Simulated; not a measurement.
## GaN: the effect of functional

GaN:

```
Ga N
1.0
     3.20106    0.00000    0.00000
    -1.60053    2.77220    0.00000
     0.00000    0.00000    5.20021
Ga N
2 2
Direct
  0.66667 0.33333 0.50000
  0.33333 0.66667 0.00000
  0.66667 0.33333 0.87500
  0.33333 0.66667 0.37500
```

The cell isn't the ideal one: volume scaled by 1.02.

Alike in all runs:

```yaml
Program: an electronic-structure code
Task: single point
Potentials_or_basis: all-electron LAPW, scalar-relativistic
Cutoff: 390 eV (chosen from the basis error)
Basis_error_allowed: 0.002 eV/atom
k_mesh: 10 × 10 × 5
Occupations: fermi-dirac, width 0.05 eV
Spin: no spin polarisation
```

| functional | gap on the mesh (eV) | pressure (GPa) | largest force (eV/Å) |
| --- | --- | --- | --- |
| LDA | ? | ? | ? |
| PBEsol | 1.79 | -2.6 | 0.13 |
| r2SCAN | 2.26 | -2.6 | 0.14 |

What does the run with functional LDA give?

gap on the mesh 1.84 eV; pressure -7.7 GPa; largest force 0.12 eV/Å.

Wall-clock times with 4 atoms in the input: LDA single point, 22 s; PBEsol single point, 23 s; r2SCAN single point, 26 s. They ran on 2 threads of Arm Neoverse V2. Each time covers all that its run computed. The hosts were shared, and the program was a development build.
